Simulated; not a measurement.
# CaF2 (Fluorite) (Fm-3m): band structure with LDA

Aim: the band structure of CaF2 (Fluorite) with LDA.

Program: an electronic-structure code. These are calculated values, not measurements. Logs are shortened: lines on timing, memory, paths and dates and some standing lists are left out, and cuts for length are marked.

### Step 1. The crystal as given

Symmetry: Fm-3m, No. 225, cubic system. The conventional cell has a = 5.462 Å, b = 5.462 Å, c = 5.462 Å, α = 90.00°, β = 90.00°, γ = 90.00°. Around Ca (site symmetry m-3m) lie 8 F at 2.37 Å. Around F (site symmetry -43m) lie 4 Ca at 2.37 Å.

### Step 2. Band structure, LDA

The input, input.yaml:

```yaml
crystal:
  lattice:
    - [0.0, 2.731, 2.731]
    - [2.731, 0.0, 2.731]
    - [2.731, 2.731, 0.0]
  atoms:
    - { symbol: Ca, position: [0.0, 0.0, 0.0] }
    - { symbol: F, position: [0.75, 0.75, 0.75] }
    - { symbol: F, position: [0.25, 0.25, 0.25] }
hamiltonian:
  xc: lda
  pseudopotentials: { kind: paw }
kpoints:
  mp_grid: { grid: [8, 8, 8] }
  band_path:
    path:
      - [[0.0, 0.0, 0.0], [0.5, 0.0, 0.5], [0.5, 0.25, 0.75], [0.375, 0.375, 0.75], [0.0, 0.0, 0.0], [0.5, 0.5, 0.5], [0.625, 0.25, 0.625], [0.5, 0.25, 0.75], [0.5, 0.5, 0.5], [0.375, 0.375, 0.75]]
      - [[0.625, 0.25, 0.625], [0.5, 0.0, 0.5]]
    npoints: 14
scf:
  occupations: { method: fermi_dirac, width: 0.05 }
  n_extra_bands: 7
output:
  forces: true
  stress: true
  eigenvalues: true
  fatbands: true
```

Potentials or basis: built-in PAW.

Run with:

```bash
> dft run input.yaml --threads 2 --pin off --max-ram 5632MiB --backend cpu --events-out ev --progress --plain --runs-dir out
```

The program printed:

```text
Warning: RAYON_NUM_THREADS=2 ignored (pool sized by the plan → 2); use --threads N
scf.n_extra_bands = 7 over 12 filled bands (N_el = 24.0): the run solves 19 bands
Engine: dft, aarch64-unknown-linux-gnu
Pseudopotentials: kind: paw
Pseudopotential: Ca, paw, valence charge 10, recommended cutoff 420 eV (normal), Ca.paw
Pseudopotential: F, paw, valence charge 7, recommended cutoff 420 eV (normal), F.paw
Functional definition: SPW92
  exchange = slater_x
  correlation = pw_c
Crystal: 3 atoms, lattice volume = 40.738 Å³
Basis set: ecut = 420 eV, 821 PW (Γ)
Bands: 19, of which v1, the nominal top of the filled ones, is band 12 counted from 1 (11 counted from 0)
Symmetry: 48 space group operations
Space group: Fm-3m (ITA 225), of the structure as read, at distance tolerance 3.4e-5 Å
k-points: 29 of 512
Non-local potential: Ca, projectors of the file, l = 0: 3, l = 1: 2, l = 2: 2
Non-local potential: F, projectors of the file, l = 0: 2, l = 1: 2, l = 2: 1
PAW form: soft (Blöchl's): semilocal exchange-correlation on the pseudo side does not see the compensation charge
PAW frozen core: Ca, regenerated for the run's functional, and the local potential with it (the file was generated under x = pbe(κ = 0.804, μ = 0.2195149727645171), c = pbe(β = 0.06672455060314922))
PAW frozen core: F, regenerated for the run's functional, and the local potential with it (the file was generated under x = pbe(κ = 0.804, μ = 0.2195149727645171), c = pbe(β = 0.06672455060314922))
PAW one-centre angular grid: Ca, 110 points (default); XC on 64 Gauss nodes
PAW one-centre angular grid: F, 110 points (default); XC on 64 Gauss nodes
Initial density: superposition of atomic densities (neutral atoms: chi_scale 0, normalization atom), corrected by the library's trained network
Initial wavefunctions: pseudopotential atomic-orbital guess
Functional: x = slater, c = lda
SCF iter   1: F=—  HF=-3366.626333 eV  |F-HF|=—  |Δ(HF+E_count)|=         —  Δρ=1.89e-2  dr2=1.04e-1  ethr=1.77e-3  ⟨swp⟩=7.8  Hψ=3461  notcnv=0
preconditioner: auto → none  [insulator: Δε(μ)=6.639 eV  Ē_g=19.290 eV  σ=0.050 eV  W_gap=1.00  n_scr=14 (ndim 8)  ℏωp=27.3 eV  f_vac=0.118  D(μ)=0.00/eV (n_scr^D=0)  ε∞_Penn≈3.0]
SCF iter   2: F=—  HF=-3366.597821 eV  |F-HF|=—  |Δ(HF+E_count)|=   2.85e-2  Δρ=9.77e-3  dr2=1.80e-2  ethr=4.33e-4  ⟨swp⟩=2.0  Hψ=1235  notcnv=0  defer=34
SCF iter   3: F=—  HF=-3366.592145 eV  |F-HF|=—  |Δ(HF+E_count)|=   5.68e-3  Δρ=1.95e-3  dr2=8.55e-4  ethr=7.50e-5  ⟨swp⟩=2.0  Hψ=917  notcnv=0  defer=34
SCF iter   4: F=—  HF=-3366.591891 eV  |F-HF|=—  |Δ(HF+E_count)|=   2.54e-4  Δρ=5.64e-4  dr2=4.27e-5  ethr=3.56e-6  ⟨swp⟩=2.4  Hψ=781  notcnv=0  defer=34
SCF iter   5: F=—  HF=-3366.591874 eV  |F-HF|=—  |Δ(HF+E_count)|=   1.65e-5  Δρ=3.91e-5  dr2=2.47e-7  ethr=1.78e-7  ⟨swp⟩=2.7  Hψ=813  notcnv=0  defer=34
SCF iter   6: F=-3366.591874 eV  HF=-3366.591874 eV  |F-HF|=1.56e-9  |Δ(HF+E_count)|=   7.19e-8  Δρ=2.91e-6  dr2=2.26e-9  ethr=4.17e-10  ⟨swp⟩=8.0  Hψ=2410  notcnv=0
SCF 1 converged in 6 iterations: F = -3366.591874 eV  dr2 = 2.26e-9
NSCF: frozen V_eff on 142 k-points
SCF converged after 6 iterations
Free energy (F): -3366.591874 eV
Harris-Foulkes:  -3366.591874 eV  (|F-HF|=1.56e-9)
Internal energy: -3366.591874 eV  (E = F + TS)
E sigma→0 (E₀):  -3366.591874 eV
Fermi energy:    6.422698 eV
--- Per-component energies (eV) ---
  E_band       = -193.089787
  E_kinetic    = 688.887175
  E_local      = -1787.311264  (includes V_loc(G=0)·N_el)
  E_nonlocal   = 218.033428
  E_hartree    = 630.497150
  E_xc         = -292.600265
  E_vxc        = -373.774078  (∫ρ·V_xc dr)
  E_paw        = -1191.221426  (= ΣΔE_a)
  E_vpaw       = -199.924731  (= ΣTr[D̂ρ^β])
  E_aug_tail   = 0.004021  (compensation charges beyond the density's cutoff)
  E_ewald      = -1633.390363
  E_core_change = 0.509669  (= ΣΔE_core)
  E_smearing   = -0.000000  (= −TS)
  E_closure    = -0.000000  (closes the sum)
  Σ components = -3366.591874   (vs F -3366.591874, Δ=0.00e0)
--- Forces (eV/Å), atoms counted from 1 ---
  atom   1  Ca    -0.00000000     0.00000000    -0.00000000
  atom   2  F      0.00000000    -0.00000000    -0.00000000
  atom   3  F     -0.00000000    -0.00000000     0.00000000
  max |Σ_I F_I| component: 1.04e-17 eV/Å
--- Stress (GPa, compression-positive) ---
       -6.452831       0.000000       0.000000
       -0.000000      -6.452831       0.000000
        0.000000       0.000000      -6.452831
  P = ⅓ Tr σ = -6.4528 GPa (-64.528 kbar)
--- Band table (eV; the first three rows and the last of 29) ---
  k-point 0: bands = ["-32.6263", "-16.6533", "-15.8381", "-13.8132", "-13.8132", "-13.8132", "0.7287", "0.7287", "0.7287", "2.6315", "2.6315", "2.6315", "9.8157", "11.9368", "11.9368", "14.0858", "14.0858", "14.0858", "19.3864"]
  k-point 1: bands = ["-32.6209", "-16.6998", "-15.8803", "-13.8199", "-13.8199", "-13.7364", "0.8013", "0.8013", "0.8608", "2.4406", "2.5570", "2.5570", "10.2203", "11.9698", "11.9698", "13.9331", "14.0454", "14.0454", "18.6819"]
  k-point 2: bands = ["-32.6081", "-16.7798", "-16.0178", "-13.8359", "-13.8359", "-13.5437", "0.9901", "0.9901", "1.1703", "2.0464", "2.3697", "2.3697", "11.1386", "12.0487", "12.0487", "13.6742", "13.9472", "13.9472", "17.4261"]
  k-point 28: bands = ["-32.5779", "-16.6584", "-16.6584", "-13.9288", "-13.4380", "-13.4380", "0.5725", "0.7012", "1.8265", "1.8265", "2.6046", "2.7988", "11.1072", "12.5446", "12.7422", "12.7422", "13.7462", "17.0711", "18.1926"]
```

Wall time 2.1 s (2 threads of Arm Neoverse V2, shared host); peak memory 0.29 GiB.

Results:

```
Free energy             : -3366.5919 eV
Pressure                : -6.5 GPa
Band gap on the k mesh  : 6.93 eV, indirect (least direct gap 7.18 eV)
Band gap along the path : 6.93 eV, indirect (least direct gap 7.18 eV)
```

Levels at the corners of the path, in eV from the valence-band top:
```
point  band 9  band 10  band 11  band 12  band 13  band 14  band 15  band 16
    Γ   -2.16    -0.26    -0.26    -0.26     6.93     9.05     9.05    11.20
    X   -1.68    -0.37    -0.37     0.00     7.88     9.44    10.02    10.83
    W   -1.06    -1.06    -0.29    -0.09     8.22     9.65     9.85     9.85
    K   -1.54    -0.66    -0.45    -0.10     8.15     9.62     9.72    10.27
    Γ   -2.16    -0.26    -0.26    -0.26     6.93     9.05     9.05    11.20
    L   -1.33    -1.27    -0.85    -0.85     9.27     9.27     9.66    10.32
    U   -1.54    -0.66    -0.45    -0.10     8.15     9.62     9.72    10.27
    W   -1.06    -1.06    -0.29    -0.09     8.22     9.65     9.85     9.85
    L   -1.33    -1.27    -0.85    -0.85     9.27     9.27     9.66    10.32
    K   -1.54    -0.66    -0.45    -0.10     8.15     9.62     9.72    10.27
    U   -1.54    -0.66    -0.45    -0.10     8.15     9.62     9.72    10.27
    X   -1.68    -0.37    -0.37     0.00     7.88     9.44    10.02    10.83
```

Caveat: the pressure holds a Pulay correction of +0.8 GPa for the finite cutoff; the PAW data sets come from PBE, with cores solved anew for the run's functional, which leaves a small shift of forces and pressure.
